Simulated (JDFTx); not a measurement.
# HfPt (Pm-3m) in JDFTx: reference runs

Reference runs on HfPt: the cell as given and a disturbed copy, and energy against volume gives the equilibrium volume and stiffness.

All numbers are computed with JDFTx 1.7.0 (patched build); they aren't measurements. Logs are shortened: lines on timing, memory, paths and dates and some standing lists are left out, and cuts for length are marked. The log counts tension as positive stress, the text compression.

**1. Starting point**

It takes space group Pm-3m (No. 221, cubic). The conventional cell has a = 3.230 Å, b = 3.230 Å, c = 3.230 Å, α = 90.00°, β = 90.00°, γ = 90.00°. Around Pt (site symmetry m-3m) lie 8 Hf at 2.80 Å. Hf (site symmetry m-3m) has 8 Pt at 2.80 Å as nearest neighbours.

**2. Single point, PBE**

The input, HfPt.in:

```
lattice \
    6.1038153825     0.0000000000     0.0000000000 \
    0.0000000000     6.1038153825     0.0000000000 \
    0.0000000000     0.0000000000     6.1038153825
coords-type Lattice
ion Pt     0.5000000000     0.5000000000     0.5000000000 1
ion Hf     0.0000000000     0.0000000000     0.0000000000 1

ion-species pseudo/Pt.upf
ion-species pseudo/Hf.upf
elec-cutoff 42 336
elec-ex-corr gga-PBE
kpoint-folding 8 8 8
elec-smearing Fermi 0.0018374661
elec-n-bands 22
electronic-SCF nIterations 100 energyDiffThreshold 1e-09
electronic-minimize nIterations 30 energyDiffThreshold 1e-7
converge-empty-states yes
forces-output-coords Cartesian

dump-name run.$VAR
dump End Ecomponents EigStats BandEigs Kpoints Forces Stress
```

Potentials or basis: PseudoDojo-SR-PBE-0.5-standard.

Command:

```console
> jdftx -c 1 -i HfPt.in -o HfPt.out
```

Log:

```text
*************** JDFTx 1.7.0 (patched build) ***************

Input parsed successfully to the following command list (including defaults):
[... the input with its defaults ...]

---------- Setting up symmetries ----------

Found 48 point-group symmetries of the bravais lattice
Found 48 space-group symmetries with basis
Applied RMS atom displacement 0 bohrs to make symmetries exact.

---------- Initializing the Grid ----------
R =
[      6.10382            0            0  ]
[            0      6.10382            0  ]
[            0            0      6.10382  ]
unit cell volume = 227.407
G =
[    1.02939          0          0  ]
[          0    1.02939          0  ]
[          0          0    1.02939  ]
Minimum fftbox size, Smin = [  52  52  52  ]
Chosen fftbox size, S = [  54  54  54  ]

---------- Initializing tighter grid for wavefunction operations ----------
R =
[      6.10382            0            0  ]
[            0      6.10382            0  ]
[            0            0      6.10382  ]
unit cell volume = 227.407
G =
[    1.02939          0          0  ]
[          0    1.02939          0  ]
[          0          0    1.02939  ]
Minimum fftbox size, Smin = [  36  36  36  ]
Chosen fftbox size, S = [  36  36  36  ]

---------- Exchange Correlation functional ----------
Initalized PBE GGA exchange.
Initalized PBE GGA correlation.

---------- Setting up pseudopotentials ----------
Width of ionic core gaussian charges (only for fluid interactions / plotting) set to 0

Reading pseudopotential file 'pseudo/Pt.upf':
  'Pt' pseudopotential, 'PBE' functional
  Generated using ONCVPSP code by D. R. Hamann
  18 valence electrons, 4 orbitals, 8 projectors, 1001 radial grid points, with lMax = 3
    5S    l: 0   occupation:  2.0   eigenvalue: -3.741794
    5P    l: 1   occupation:  6.0   eigenvalue: -2.058655
    5D    l: 2   occupation:  9.0   eigenvalue: -0.225689
    6S    l: 0   occupation:  1.0   eigenvalue: -0.207978
  Core radius for overlap checks: 1.88 bohrs.

Reading pseudopotential file 'pseudo/Hf.upf':
  'Hf' pseudopotential, 'PBE' functional
  Generated using ONCVPSP code by D. R. Hamann
  12 valence electrons, 4 orbitals, 8 projectors, 1001 radial grid points, with lMax = 3
    5S    l: 0   occupation:  2.0   eigenvalue: -2.462799
    5P    l: 1   occupation:  6.0   eigenvalue: -1.307320
    5D    l: 2   occupation:  2.0   eigenvalue: -0.098817
    6S    l: 0   occupation:  2.0   eigenvalue: -0.187732
  Core radius for overlap checks: 2.38 bohrs.

Initialized 2 species with 2 total atoms.

Folded 1 k-points by 8x8x8 to 512 k-points.

---------- Setting up k-points, bands, fillings ----------
Reduced to 35 k-points under symmetry.
Computing the number of bands and number of electrons
Calculating initial fillings.
nElectrons:  30.000000   nBands: 22   nStates: 35

----- Setting up reduced wavefunction bases (one per k-point) -----
average nbasis = 2956.662 , ideal nbasis = 2956.461

---------- Setting up ewald sum ----------
Optimum gaussian width for ewald sums = 2.169401 bohr.
Real space sum over 1331 unit cells with max indices [  5  5  5  ]
Reciprocal space sum over 2197 terms with max indices [  6  6  6  ]

---------- Allocating electronic variables ----------
Initializing wave functions:  linear combination of atomic orbitals
Note: number of bands (22) exceeds available atomic orbitals (20)
Pt pseudo-atom occupations:   s ( 2 0 )  p ( 6 )  d ( 10 )
Hf pseudo-atom occupations:   s ( 2 2 )  p ( 6 )  d ( 2 )
	FillingsUpdate:  mu: +0.909731227  nElectrons: 30.000000
LCAOMinimize: Iter:   0  F: -169.3862169267310946  |grad|_K:  3.937e-02  alpha:  1.000e+00
	FillingsUpdate:  mu: +0.937806027  nElectrons: 30.000000
LCAOMinimize: Iter:   1  F: -170.5880050391869247  |grad|_K:  9.307e-03  alpha:  5.094e-01  linmin:  1.047e-01  cgtest: -3.379e+00
LCAOMinimize: 	Bad step direction: g.d > 0.
[... 33 lines of inner loops ...]
LCAOMinimize: 	Predicted alpha/alphaT>3.000000, increasing alphaT to 8.296138e-01.
	FillingsUpdate:  mu: +0.800292476  nElectrons: 30.000000
LCAOMinimize: Iter:  13  F: -171.2468984018589424  |grad|_K:  2.850e-08  alpha:  8.763e-01  linmin:  2.586e-03  cgtest: -3.707e-02
LCAOMinimize: Converged (|Delta F|<1.000000e-06 for 2 iters).

-------- Electronic minimization -----------
Will mix electronic density at each iteration.
	FillingsUpdate:  mu: +0.800292476  nElectrons: 30.000000
	FillingsUpdate:  mu: +0.781983459  nElectrons: 30.000000
SCF: Cycle:  0   F: -171.314066072613400   dF: -6.717e-02   |Residual|: 8.504e-02   |deigs|: 7.170e-02
	FillingsUpdate:  mu: +0.773968319  nElectrons: 30.000000
SCF: Cycle:  1   F: -171.318688943401611   dF: -4.623e-03   |Residual|: 3.457e-02   |deigs|: 1.584e-02
	FillingsUpdate:  mu: +0.773674054  nElectrons: 30.000000
SCF: Cycle:  2   F: -171.320681657822576   dF: -1.993e-03   |Residual|: 2.063e-02   |deigs|: 6.966e-03
	FillingsUpdate:  mu: +0.771420024  nElectrons: 30.000000
SCF: Cycle:  3   F: -171.321025017073026   dF: -3.434e-04   |Residual|: 4.788e-03   |deigs|: 4.020e-03
	FillingsUpdate:  mu: +0.771696545  nElectrons: 30.000000
SCF: Cycle:  4   F: -171.321028816406766   dF: -3.799e-06   |Residual|: 1.006e-03   |deigs|: 7.342e-04
	FillingsUpdate:  mu: +0.771567047  nElectrons: 30.000000
SCF: Cycle:  5   F: -171.321029787058251   dF: -9.707e-07   |Residual|: 2.330e-04   |deigs|: 2.685e-04
	FillingsUpdate:  mu: +0.771547684  nElectrons: 30.000000
SCF: Cycle:  6   F: -171.321029777698953   dF: +9.359e-09   |Residual|: 2.503e-04   |deigs|: 5.569e-05
	FillingsUpdate:  mu: +0.771570022  nElectrons: 30.000000
SCF: Cycle:  7   F: -171.321029838921788   dF: -6.122e-08   |Residual|: 2.876e-05   |deigs|: 6.655e-05
	FillingsUpdate:  mu: +0.771568098  nElectrons: 30.000000
SCF: Cycle:  8   F: -171.321029839108718   dF: -1.869e-10   |Residual|: 4.835e-05   |deigs|: 2.330e-05
	FillingsUpdate:  mu: +0.771572723  nElectrons: 30.000000
SCF: Cycle:  9   F: -171.321029840187720   dF: -1.079e-09   |Residual|: 1.473e-05   |deigs|: 4.689e-05
	FillingsUpdate:  mu: +0.771572325  nElectrons: 30.000000
SCF: Cycle: 10   F: -171.321029840287224   dF: -9.950e-11   |Residual|: 1.258e-05   |deigs|: 2.010e-05
	FillingsUpdate:  mu: +0.771572109  nElectrons: 30.000000
SCF: Cycle: 11   F: -171.321029840351088   dF: -6.386e-11   |Residual|: 1.009e-05   |deigs|: 1.382e-05
SCF: Converged (|Delta E|<1.000000e-09 for 2 iters).

Setting wave functions to eigenvectors of Hamiltonian
Converging empty states (this may take a while): |deigs|: 1.616e-04

# Stress tensor in Cartesian coordinates [Eh/a0^3]:
[  -0.00071773            0            0  ]
[            0  -0.00071773            0  ]
[            0            0  -0.00071773  ]

# Ionic positions in lattice coordinates:
ion Pt   0.500000000000000   0.500000000000000   0.500000000000000 1
ion Hf   0.000000000000000   0.000000000000000   0.000000000000000 1

# Forces in Cartesian coordinates:
force Pt  -0.000000000000000  -0.000000000000000  -0.000000000000000 1
force Hf  -0.000000000000000   0.000000000000000  -0.000000000000000 1

# Energy components:
   Eewald =     -137.1512287420549967
       EH =       28.7325217737520013
     Eloc =     -103.1675004375076838
      Enl =       10.7652659123844092
      Exc =      -38.1353237452705116
 Exc_core =       15.7489739669347948
       KE =       51.8868335699762468
-------------------------------------
     Etot =     -171.3204577017857559
       TS =        0.0005721385653288
-------------------------------------
        F =     -171.3210298403510876

IonicMinimize: Iter:   0  F: -171.321029840351088  |grad|_K:  2.508e-42
IonicMinimize: Converged (|grad|_K<1.000000e-04).

#--- Lowdin population analysis ---
# oxidation-state Pt +0.210
# oxidation-state Hf +0.013

Dumping 'run.eigStats' ...
	eMin: -2.869984 at state 0 ( [ +0.000000 +0.000000 +0.000000 ] spin 0 )
	HOMO: +0.771501 at state 26 ( [ +0.250000 +0.250000 +0.375000 ] spin 0 )
	mu  : +0.771571
	LUMO: +0.772368 at state 17 ( [ +0.125000 +0.125000 +0.375000 ] spin 0 )
	eMax: +1.303020 at state 3 ( [ +0.000000 +0.000000 +0.375000 ] spin 0 )
	HOMO-LUMO gap: +0.000867
	Optical gap  : +0.013108 at state 17 ( [ +0.125000 +0.125000 +0.375000 ] spin 0 )
Done!
```

It took 61 s on 1 thread of Intel Xeon 6975P-C (Granite Rapids), shared host; peak memory 0.18 GiB.

What came out:

* Free energy: -4661.8827 eV
* Pressure: 21.1 GPa
* Band gap on the k mesh: none (metal or under the smearing width)

Caveat: so large a pressure means that the cell lies far from this level's equilibrium, or that cutoff or potentials fall short. Spin-orbit coupling is left out, which matters for the levels of Hf, Pt.

**3. Single point, PBE (atoms moved at random, drawn with an rms of 0.05 Å)**

HfPt.in, as its differences from that of step 2:

```diff
@@ -5,4 +5,4 @@
 coords-type Lattice
-ion Pt     0.5000000000     0.5000000000     0.5000000000 1
-ion Hf     0.0000000000     0.0000000000     0.0000000000 1
+ion Pt     0.5194230000     0.5046750000     0.4959440000 1
+ion Hf    -0.0145560000    -0.0005520000    -0.0032970000 1
```

Potentials or basis: PseudoDojo-SR-PBE-0.5-standard.

Command:

```console
> jdftx -c 1 -i HfPt.in -o HfPt.out
```

Log:

```text
*************** JDFTx 1.7.0 (patched build) ***************

Input parsed successfully to the following command list (including defaults):
[... the input with its defaults ...]

---------- Setting up symmetries ----------

Found 48 point-group symmetries of the bravais lattice
Found 1 space-group symmetries with basis
Applied RMS atom displacement 0 bohrs to make symmetries exact.

---------- Initializing the Grid ----------
R =
[      6.10382            0            0  ]
[            0      6.10382            0  ]
[            0            0      6.10382  ]
unit cell volume = 227.407
G =
[    1.02939          0          0  ]
[          0    1.02939          0  ]
[          0          0    1.02939  ]
Minimum fftbox size, Smin = [  52  52  52  ]
Chosen fftbox size, S = [  54  54  54  ]

---------- Initializing tighter grid for wavefunction operations ----------
R =
[      6.10382            0            0  ]
[            0      6.10382            0  ]
[            0            0      6.10382  ]
unit cell volume = 227.407
G =
[    1.02939          0          0  ]
[          0    1.02939          0  ]
[          0          0    1.02939  ]
Minimum fftbox size, Smin = [  36  36  36  ]
Chosen fftbox size, S = [  36  36  36  ]

---------- Exchange Correlation functional ----------
Initalized PBE GGA exchange.
Initalized PBE GGA correlation.

---------- Setting up pseudopotentials ----------
Width of ionic core gaussian charges (only for fluid interactions / plotting) set to 0

Reading pseudopotential file 'pseudo/Pt.upf':
  'Pt' pseudopotential, 'PBE' functional
  Generated using ONCVPSP code by D. R. Hamann
  18 valence electrons, 4 orbitals, 8 projectors, 1001 radial grid points, with lMax = 3
    5S    l: 0   occupation:  2.0   eigenvalue: -3.741794
    5P    l: 1   occupation:  6.0   eigenvalue: -2.058655
    5D    l: 2   occupation:  9.0   eigenvalue: -0.225689
    6S    l: 0   occupation:  1.0   eigenvalue: -0.207978
  Core radius for overlap checks: 1.88 bohrs.

Reading pseudopotential file 'pseudo/Hf.upf':
  'Hf' pseudopotential, 'PBE' functional
  Generated using ONCVPSP code by D. R. Hamann
  12 valence electrons, 4 orbitals, 8 projectors, 1001 radial grid points, with lMax = 3
    5S    l: 0   occupation:  2.0   eigenvalue: -2.462799
    5P    l: 1   occupation:  6.0   eigenvalue: -1.307320
    5D    l: 2   occupation:  2.0   eigenvalue: -0.098817
    6S    l: 0   occupation:  2.0   eigenvalue: -0.187732
  Core radius for overlap checks: 2.38 bohrs.

Initialized 2 species with 2 total atoms.

Folded 1 k-points by 8x8x8 to 512 k-points.

---------- Setting up k-points, bands, fillings ----------
Adding inversion symmetry to k-mesh for non-inversion-symmetric unit cell.
Reduced to 260 k-points under symmetry.
Computing the number of bands and number of electrons
Calculating initial fillings.
nElectrons:  30.000000   nBands: 22   nStates: 260

----- Setting up reduced wavefunction bases (one per k-point) -----
average nbasis = 2956.662 , ideal nbasis = 2956.461

---------- Setting up ewald sum ----------
Optimum gaussian width for ewald sums = 2.169401 bohr.
Real space sum over 1331 unit cells with max indices [  5  5  5  ]
Reciprocal space sum over 2197 terms with max indices [  6  6  6  ]

---------- Allocating electronic variables ----------
Initializing wave functions:  linear combination of atomic orbitals
Note: number of bands (22) exceeds available atomic orbitals (20)
Pt pseudo-atom occupations:   s ( 2 0 )  p ( 6 )  d ( 10 )
Hf pseudo-atom occupations:   s ( 2 2 )  p ( 6 )  d ( 2 )
	FillingsUpdate:  mu: +0.900710231  nElectrons: 30.000000
LCAOMinimize: Iter:   0  F: -169.4265835587697211  |grad|_K:  1.438e-02  alpha:  1.000e+00
	FillingsUpdate:  mu: +0.938064684  nElectrons: 30.000000
LCAOMinimize: Iter:   1  F: -170.6074505662441254  |grad|_K:  3.312e-03  alpha:  5.093e-01  linmin:  1.574e-01  cgtest: -3.445e+00
LCAOMinimize: 	Bad step direction: g.d > 0.
[... 32 lines of inner loops ...]
LCAOMinimize: Iter:  11  F: -171.2464647161008884  |grad|_K:  8.079e-07  alpha:  3.590e-01  linmin:  7.453e-05  cgtest:  2.727e-03
	FillingsUpdate:  mu: +0.800845461  nElectrons: 30.000000
LCAOMinimize: Iter:  12  F: -171.2464647414676620  |grad|_K:  1.270e-07  alpha:  6.178e-01  linmin:  2.073e-06  cgtest: -2.021e-03
LCAOMinimize: Converged (|Delta F|<1.000000e-06 for 2 iters).

-------- Electronic minimization -----------
Will mix electronic density at each iteration.
	FillingsUpdate:  mu: +0.800845461  nElectrons: 30.000000
	FillingsUpdate:  mu: +0.781773339  nElectrons: 30.000000
SCF: Cycle:  0   F: -171.313128468802290   dF: -6.666e-02   |Residual|: 8.415e-02   |deigs|: 6.615e-02
	FillingsUpdate:  mu: +0.774019872  nElectrons: 30.000000
SCF: Cycle:  1   F: -171.317451194025693   dF: -4.323e-03   |Residual|: 3.427e-02   |deigs|: 1.521e-02
	FillingsUpdate:  mu: +0.773514431  nElectrons: 30.000000
SCF: Cycle:  2   F: -171.319190630916324   dF: -1.739e-03   |Residual|: 2.049e-02   |deigs|: 6.842e-03
	FillingsUpdate:  mu: +0.771335450  nElectrons: 30.000000
SCF: Cycle:  3   F: -171.319544142987894   dF: -3.535e-04   |Residual|: 4.894e-03   |deigs|: 3.917e-03
	FillingsUpdate:  mu: +0.771631904  nElectrons: 30.000000
SCF: Cycle:  4   F: -171.319549018797829   dF: -4.876e-06   |Residual|: 1.154e-03   |deigs|: 7.708e-04
	FillingsUpdate:  mu: +0.771474278  nElectrons: 30.000000
SCF: Cycle:  5   F: -171.319550461783308   dF: -1.443e-06   |Residual|: 2.758e-04   |deigs|: 3.174e-04
	FillingsUpdate:  mu: +0.771477674  nElectrons: 30.000000
SCF: Cycle:  6   F: -171.319550491278562   dF: -2.950e-08   |Residual|: 2.012e-04   |deigs|: 1.608e-05
	FillingsUpdate:  mu: +0.771495528  nElectrons: 30.000000
SCF: Cycle:  7   F: -171.319550534513041   dF: -4.323e-08   |Residual|: 3.199e-05   |deigs|: 4.029e-05
	FillingsUpdate:  mu: +0.771500384  nElectrons: 30.000000
SCF: Cycle:  8   F: -171.319550536383076   dF: -1.870e-09   |Residual|: 3.212e-05   |deigs|: 1.208e-05
	FillingsUpdate:  mu: +0.771496817  nElectrons: 30.000000
SCF: Cycle:  9   F: -171.319550538567313   dF: -2.184e-09   |Residual|: 1.081e-05   |deigs|: 2.921e-05
	FillingsUpdate:  mu: +0.771496813  nElectrons: 30.000000
SCF: Cycle: 10   F: -171.319550538724002   dF: -1.567e-10   |Residual|: 1.208e-05   |deigs|: 1.531e-05
	FillingsUpdate:  mu: +0.771497024  nElectrons: 30.000000
SCF: Cycle: 11   F: -171.319550538796733   dF: -7.273e-11   |Residual|: 7.882e-06   |deigs|: 1.543e-05
SCF: Converged (|Delta E|<1.000000e-09 for 2 iters).

Setting wave functions to eigenvectors of Hamiltonian
Converging empty states (this may take a while): |deigs|: 1.365e-04

# Stress tensor in Cartesian coordinates [Eh/a0^3]:
[   -0.0007328 -4.99773e-06  7.15026e-07  ]
[ -4.99773e-06 -0.000755953  1.22179e-07  ]
[  7.15026e-07  1.22179e-07 -0.000756598  ]

# Ionic positions in lattice coordinates:
ion Pt   0.519423000000000   0.504675000000000   0.495944000000000 1
ion Hf  -0.014556000000000  -0.000552000000000  -0.003297000000000 1

# Forces in Cartesian coordinates:
force Pt  -0.013984091817422  -0.002178675114278   0.000318816916495 1
force Hf   0.013967505445829   0.002169773017659  -0.000314231282391 1

# Energy components:
   Eewald =     -137.0638608453547533
       EH =       28.8150431212677312
     Eloc =     -103.3455502561143646
      Enl =       10.7663271269966376
      Exc =      -38.1386098471941182
 Exc_core =       15.7489744487328736
       KE =       51.8986916122949822
-------------------------------------
     Etot =     -171.3189846393710241
       TS =        0.0005658994257028
-------------------------------------
        F =     -171.3195505387967330

IonicMinimize: Iter:   0  F: -171.319550538796733  |grad|_K:  8.168e-03
IonicMinimize: None of the convergence criteria satisfied after 0 iterations.

#--- Lowdin population analysis ---
# oxidation-state Pt +0.212
# oxidation-state Hf +0.009

Dumping 'run.eigStats' ...
	eMin: -2.870285 at state 0 ( [ +0.000000 +0.000000 +0.000000 ] spin 0 )
	HOMO: +0.771489 at state 216 ( [ +0.375000 -0.250000 -0.250000 ] spin 0 )
	mu  : +0.771498
	LUMO: +0.771502 at state 212 ( [ +0.375000 -0.250000 +0.250000 ] spin 0 )
	eMax: +1.308436 at state 226 ( [ +0.500000 +0.000000 +0.000000 ] spin 0 )
	HOMO-LUMO gap: +0.000014
	Optical gap  : +0.014508 at state 65 ( [ +0.125000 +0.375000 -0.125000 ] spin 0 )
Done!
```

Wall time 6.6 min (1 thread of Intel Xeon 6975P-C (Granite Rapids), shared host); peak memory 1.1 GiB.

What came out:

* Free energy: -4661.8425 eV
* Pressure: 22.0 GPa
* Largest force: 0.728 eV/Å
* Band gap on the k mesh: none (metal or under the smearing width)

Forces on the atoms (eV/Å):
```
Pt  -0.719 -0.112  0.016
Hf   0.718  0.112 -0.016
```

Levels at points of the mesh, in eV from the Fermi level:
```
           k point  band 11  band 12  band 13  band 14  band 15  band 16  band 17  band 18  band 19
(0.00, 0.00, 0.00)    -6.24    -3.51    -3.45    -3.45     1.15     1.31     5.11     5.11     5.20
(0.00, 0.00, 0.50)    -5.02    -3.79    -3.71    -2.96    -1.17    -1.14     0.95     0.98     3.85
(0.00, 0.50, 0.00)    -5.02    -3.78    -3.71    -2.96    -1.17    -1.14     0.95     0.98     3.85
(0.00, 0.50, 0.50)    -4.74    -4.74    -1.92    -1.34     0.23     0.23     1.97     4.81     4.81
(0.50, 0.00, 0.00)    -5.01    -3.69    -3.68    -2.96    -1.20    -1.17     0.90     0.90     3.84
(0.50, 0.00, 0.50)    -4.79    -4.79    -1.91    -1.31     0.17     0.25     2.12     4.96     4.97
(0.50, 0.50, 0.00)    -4.79    -4.78    -1.91    -1.31     0.18     0.25     2.12     4.97     4.98
(0.50, 0.50, 0.50)    -4.70    -2.65    -2.63    -2.63    -1.85    -1.84     2.60     5.95     5.95
```

**4. Equation of state, PBE, 15.84 Å³/atom (volume scaled by 0.94)**

The input, HfPt.in:

```
lattice \
    5.9792127590     0.0000000000     0.0000000000 \
    0.0000000000     5.9792127590     0.0000000000 \
    0.0000000000     0.0000000000     5.9792127590
coords-type Lattice
ion Pt     0.5000000000     0.5000000000     0.5000000000 1
ion Hf     0.0000000000     0.0000000000     0.0000000000 1

ion-species pseudo/Pt.upf
ion-species pseudo/Hf.upf
elec-cutoff 42 336
elec-ex-corr gga-PBE
kpoint-folding 8 8 8
elec-smearing Fermi 0.0018374661
elec-n-bands 22
electronic-SCF nIterations 100 energyDiffThreshold 1e-09
electronic-minimize nIterations 30 energyDiffThreshold 1e-7
forces-output-coords Cartesian

dump-name run.$VAR
dump End Ecomponents EigStats BandEigs Kpoints Forces Stress ElecDensity Dtot KEdensity
```

Command:

```console
> jdftx -c 1 -i HfPt.in -o HfPt.out
```

Run time: 54 s. Hardware: 1 thread of Intel Xeon 6975P-C (Granite Rapids), shared host; peak memory 0.19 GiB.

The run converged. Its results:

```
Free energy            : -4661.5053 eV
Pressure               : 39.6 GPa
Band gap on the k mesh : none (metal or under the smearing width)
```

(Continued in part 2 of 2.)
